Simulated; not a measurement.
# Computed properties of BaAlBO3F2 (P-62c)

All numbers come from a plane-wave code. Calculated for a static, non-magnetic cell.

The cell is BaAlBO3F2 (P-62c) from a database structure; cell and atoms were relaxed with r2SCAN. It is hexagonal, P-62c (No. 190); a = 4.887 Å, c = 9.372 Å in the conventional setting, 12.11 Å³ an atom. Ba has 6 F at 2.87 Å and 6 O at 2.92 Å; Al has 3 O at 1.79 Å and 2 F at 1.84 Å; B has 3 O at 1.37 Å; O has 1 B at 1.37 Å and 1 Al at 1.79 Å and 2 Ba at 2.92 Å; F has 1 Al at 1.84 Å and 3 Ba at 2.87 Å.

```cif
data_structure
_symmetry_space_group_name_H-M 'P-62c'
_symmetry_Int_Tables_number 190
_cell_length_a 4.8866
_cell_length_b 4.8866
_cell_length_c 9.3717
_cell_angle_alpha 90.000
_cell_angle_beta 90.000
_cell_angle_gamma 120.000
_cell_volume 193.81
loop_
_atom_site_label
_atom_site_type_symbol
_atom_site_symmetry_multiplicity
_atom_site_Wyckoff_symbol
_atom_site_fract_x
_atom_site_fract_y
_atom_site_fract_z
_atom_site_occupancy
Ba1 Ba 2 a 0.00000 0.00000 0.50000 1
Al1 Al 2 c 0.66667 0.33333 0.75000 1
B1 B 2 d 0.33333 0.66667 0.75000 1
O1 O 6 h 0.38286 0.05553 0.25000 1
F1 F 4 f 0.66667 0.33333 0.55383 1
```

Relaxed lattice by functional, symmetry kept:
```csv
functional,k mesh,a (Å),c (Å),volume (Å³/atom)
PBE,6×6×4,4.927,9.594,12.61
r2SCAN,6×6×4,4.887,9.372,12.11
```

On this one geometry the levels give:

| level | k mesh | gap (eV) | kind | edges | least direct gap (eV) |
| --- | --- | --- | --- | --- | --- |
| PBE | 6×6×4 | 6.43 | indirect | M–K (0.80) → Γ | 6.56 |
| PBE+SOC | 6×6×4 | 6.42 | indirect | H → Γ | 6.55 |
| r2SCAN | 6×6×4 | 7.20 | indirect | H → Γ | 7.35 |
| HSE06 | 6×6×2 | 8.30 | indirect | H → Γ | 8.40 |
| PBE0 | 6×6×2 | 9.05 | indirect | H → Γ | 9.15 |

PBE: smearing of 0.02 eV; the others have fixed occupations.
Wave cutoffs: 420 eV, 500 eV (r2SCAN).

With HSE06 the valence top lies at H and the conduction bottom at Γ, 8.30 eV higher; the smallest vertical gap, at Γ, is 8.40 eV. Spin-orbit coupling changes the PBE gap by -0.01 eV, to 6.42 eV.

r2SCAN covers 41 % of the step from PBE to HSE06. For gaps to 0.1 eV, spin-orbit coupling (up to 0.01 eV here) can be left out. All these functionals give a gap of the same kind, indirect.

r2SCAN (ground state on 6×6×2): The electronic dielectric tensor ε∞ is 2.71 along x and y, 2.59 along z. Born charges, averaged over directions: Ba +2.71, Al +2.85, B +2.12, O -1.74, F -1.23 e. The program notes that the ground state's band table doesn't vouch for all the bands that the response reads.

Only the levels marked +SOC include spin-orbit coupling.

The meshes of the hybrids are coarse, so their gaps aren't converged to the digits shown.

Run times: 8 timed runs behind this (inputs of 16 atoms) needed 6.8 s to 3.3 min of wall time each (median 28 s), on one NVIDIA H100 GPU, with 2 threads of AMD EPYC 7R13 (Zen 3). Of these: PBE band structure, 6.8 s; r2SCAN single point, 9.1 s; PBE relaxation, 27 s; r2SCAN relaxation, 30 s; HSE06 single point, 2.4 min; PBE0 single point, 3.3 min. Each time covers all that its run computed. The hosts were shared, so the times are rough. The program was a development build.
